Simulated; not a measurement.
The system is NaBi.

```xyz
2
Lattice="3.4052 0.0000 0.0000 0.0000 3.4052 0.0000 0.0000 0.0000 4.8671" Properties=species:S:1:pos:R:3 pbc="T T T"
Bi    0.0000    0.0000    0.0000
Na    1.7026    1.7026    2.4336
```

The cell is a database's computed one.

| Item | Value |
| --- | --- |
| Program | unnamed code |
| Task | relaxation of cell and atoms |
| Functional | PBEsol |
| Dispersion | D4 |
| Potentials or basis | all-electron LAPW, scalar-relativistic |
| Basis error allowed | 0.001 eV/atom |
| k mesh | 8 × 8 × 6 |
| Occupations | fermi-dirac, width 0.05 eV |
| Spin | no spin polarisation |

At the start: volume 28.22 Å³/atom.

Task: How do energy, volume and symmetry change on relaxing?

Result: Over 5 steps the energy falls by 5.1 meV/atom and the volume is 27.04 Å³/atom (-4.2 %); space group P4/mmm (No. 123, to 0.05 Å).

Step by step:
```csv
step,energy change (eV),largest force (eV/Å),volume (Å³)
1,0.0000,0.0000,56.44
2,-0.0094,0.0000,54.63
3,-0.0101,0.0000,54.08
4,-0.0101,0.0000,54.08
5,-0.0101,0.0000,54.08
```

Final structure:
```
Bi Na
1.0
     3.36190    0.00000    0.00000
     0.00000    3.36190    0.00000
     0.00000    0.00000    4.78496
Bi Na
1 1
Cartesian
  0.0000 0.0000 0.0000
  1.6810 1.6810 2.3925
```

Run time: the PBEsol+D4 cell relaxation behind this (2 atoms in its input) took 29 s (wall time) on one thread of Intel Xeon Platinum 8488C (Sapphire Rapids), with a peak memory of 0.42 GiB. The command was `dft run input.yaml --threads 1 --pin off --max-ram 3072MiB --backend cpu --events-out ev --progress --plain --runs-dir out`. The host was shared with other jobs. The program was a development build.
